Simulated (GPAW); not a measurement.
The system is CuCl.

```
Cu Cl
1.0
     3.91000    0.00000    0.00000
    -1.95500    3.38616    0.00000
     0.00000    0.00000    6.42000
Cu Cl
2 2
Direct
  0.66667 0.33333 0.50000
  0.33333 0.66667 0.00000
  0.66667 0.33333 0.88500
  0.33333 0.66667 0.38500
```

Base run:

| Quantity | Value |
| --- | --- |
| Program | GPAW 26.7.0 |
| Functional | PBEsol |
| Potentials or basis | PAW data sets generated in the run's folder for this functional |
| Cutoff | 600 eV |
| Basis | pw |
| k mesh | 8 × 8 × 4 |
| Occupations | fermi-dirac, width 0.05 eV |
| Spin | no spin polarisation |

Its results: band gap on the k mesh 0.34 eV, direct; pressure -5.5 GPa; largest force 0.039 eV/Å.

Question: The run is repeated on the same cell with these changes: cutoff from 600 eV to 450 eV; k mesh from 8 × 8 × 4 to 6 × 6 × 4. What comes out?

Answer: Band gap on the k mesh 0.34 eV, direct; pressure -7.0 GPa; largest force 0.042 eV/Å.

Caveats: with these Cu and Au data sets, volumes or pressures lay over 1.5 % or 2 GPa off other programs in two to four cells of ten; the cutoff is short for stress and forces, so pressures can be off by a GPa or more (some runs).

Cost: of two timed runs behind this (PBEsol single point; inputs of 4 atoms), the shorter took 30 s of wall time and the longer 63 s, on one thread of Arm Neoverse V1 or Arm Neoverse V2. The hosts were shared with other jobs, which can slow a run.
